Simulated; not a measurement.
SnO: the effect of functional

SnO:

```
Sn O
1.0
     3.81370    0.00000    0.00000
     0.00000    3.81370    0.00000
     0.00000    0.00000    4.88691
Sn O
2 2
Cartesian
  1.9068 0.0000 3.7367
  0.0000 1.9068 1.1503
  0.0000 0.0000 0.0000
  1.9068 1.9068 0.0000
```

The cell is a database's computed one.

Alike in all runs:

```yaml
Program: an electronic-structure code
Task: band structure
Potentials_or_basis: all-electron LAPW, scalar-relativistic
Cutoff: 318 eV (chosen from the basis error)
Basis_error_allowed: 0.002 eV/atom
k_mesh: 7 × 7 × 6
Occupations: fermi-dirac, width 0.05 eV
Spin: no spin polarisation
```

| functional | gap on the mesh (eV) | pressure (GPa) | largest force (eV/Å) |
| --- | --- | --- | --- |
| PBEsol | 0.36 | -0.6 | 0.07 |
| LDA | 0.46 | -3.3 | 0.24 |
| r2SCAN | ? | ? | ? |
| PBE | 0.37 | 3.6 | 0.37 |

Problem. What does the run with functional r2SCAN give?

Solution. gap on the mesh 0.50 eV; pressure -0.4 GPa; largest force 0.13 eV/Å.

Caveats: spin-orbit coupling is left out, which moves the levels of the heavy elements; the mesh misses the band edges, which the band path finds closer together.

Wall time of the runs with 4 atoms in the input: PBEsol band structure, 26 s; LDA band structure, 28 s; PBE band structure, 28 s; r2SCAN band structure, 32 s. They ran on 2 threads of Arm Neoverse V2. This isn't a like-for-like benchmark. The hosts were shared, and the program was a development build.
